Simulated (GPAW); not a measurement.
FeO (Wuestite):

```
Fe O
1.0
     0.00000    2.15540    2.15540
     2.15540    0.00000    2.15540
     2.15540    2.15540    0.00000
Fe O
1 1
Direct
  0.00000 0.00000 0.00000
  0.50000 0.50000 0.50000
```

| Item | Value |
| --- | --- |
| Program | GPAW 26.7.0 |
| Task | relaxation of cell and atoms |
| Functional | LDA |
| Potentials or basis | the program's PAW data sets (release 1.2.1) made for this functional |
| Cutoff | 800 eV |
| Basis | pw |
| k mesh | 8 × 8 × 8 |
| Occupations | fermi-dirac, width 0.05 eV |
| Spin | collinear spin, ferromagnetic start |
| Starting moments | [3.0, 0.0] μB |

At the start: pressure -15.3 GPa; volume 10.01 Å³/atom.

How do energy, volume and symmetry change on relaxing?

Over 4 steps the energy falls by 38.2 meV/atom and the volume is 9.16 Å³/atom (-8.5 %); space group Fm-3m (No. 225, to 0.05 Å); moment 3.84 μB per cell.

Step by step:
| step | energy change (eV) | largest force (eV/Å) | pressure (GPa) | volume (Å³) |
| --- | --- | --- | --- | --- |
| 1 | 0.0000 | 0.0000 | -15.31 | 20.03 |
| 2 | -0.0328 | 0.0000 | -11.91 | 19.62 |
| 3 | -0.0765 | 0.0000 | -0.51 | 18.37 |
| 4 | -0.0763 | 0.0000 | 0.06 | 18.32 |

Final structure:
```
CELL_PARAMETERS angstrom
0.00000 2.09248 2.09248
2.09248 0.00000 2.09248
2.09248 2.09248 0.00000
ATOMIC_POSITIONS crystal
Fe 0.00000 0.00000 0.00000
O 0.50000 0.50000 0.50000
```

Caveat: each step starts from the last one's moments, so a moment once lost doesn't come back; the real-space grid changes only in steps as the cell moves; a cell with one magnetic atom can't hold antiferromagnetic order, which such compounds often take.

Run time: the LDA cell relaxation behind this (2 atoms in its input) took 66 s on one thread of Arm Neoverse V1. The host was shared with other jobs.
